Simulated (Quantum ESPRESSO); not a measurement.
Crystal: InAs.

```
CELL_PARAMETERS angstrom
0.00000 3.01800 3.01800
3.01800 0.00000 3.01800
3.01800 3.01800 0.00000
ATOMIC_POSITIONS crystal
In 0.00000 0.00000 0.00000
As 0.75000 0.75000 0.75000
```

Base run:

```yaml
Program: Quantum ESPRESSO 7.5
Functional: PBE0
Potentials_or_basis: SG15 PBE 1.2
Cutoff: 952 eV
Density_cutoff: 3810 eV
k_mesh: 6 × 6 × 6
Occupations: fermi-dirac, width 0.05 eV
Spin: no spin polarisation
```

Its results: band gap on the k mesh 0.80 eV, direct.

The run is repeated on the same cell with these changes: functional from PBE0 to PBEsol; q mesh for exact exchange from 6 × 6 × 6 to none. What comes out?

Band gap on the k mesh none (metal or under the smearing width).

Caveats: spin-orbit coupling is left out, which moves the levels of the heavy elements (some runs); this crystal is a semiconductor, whose small gap the functional closes, so the metal is an error of the method (some runs).

Timing: of two timed runs behind this (inputs of 2 atoms), the shorter needed 3.7 s of wall time and the longer 11 min, on 4 MPI ranks of Intel Xeon 6975P-C (Granite Rapids) or Intel Xeon Platinum 8375C (Ice Lake). The hosts were shared with other jobs, which can slow a run.
